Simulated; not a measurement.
**Property card for BPd2**

The calculation used DFT PBE, scalar-relativistic, plane waves, PAW.

Settings: cutoff 420 eV, Γ-centred mesh 8×8×12 on the computed 6-atom cell, Gaussian smearing of 0.10 eV; no spin polarisation.

The structure is relaxed at this level of theory with its symmetry kept. Whether it is the stable form of this composition wasn't checked.

Space group Pnnm (No. 58). a = 4.767 Å, b = 5.148 Å, c = 3.156 Å, α = 90.00°, β = 90.00°, γ = 90.00°
```tsv
atom	site	symmetry	x	y	z
B	2a	..2/m	0.0000	0.0000	0.0000
Pd	4g	..m	0.2559	0.3430	0.0000
```

(1) Formation energy from the elements' standard states (uncorrected)?

(2) Density of states at the Fermi level?

(3) Löwdin character within 0.5 eV of the Fermi level?

(4) Bulk modulus?

(5) Its pressure derivative?

(6) Bader charges (e)?

## Answers

(1) -0.275 eV/atom.

(2) 1.74 states/eV per cell.

(3) Pd 4d 45 %, B 2p 33 %, B 2s 10 %, unprojected 10 %.

(4) 170 GPa.

(5) 5.5.

(6) B (2 in the cell) 0.17, Pd (4 in the cell) -0.09.

Cost: 9 runs of about 15 core-minutes in all, on Intel Xeon Platinum 8488C (Sapphire Rapids) (shared hosts).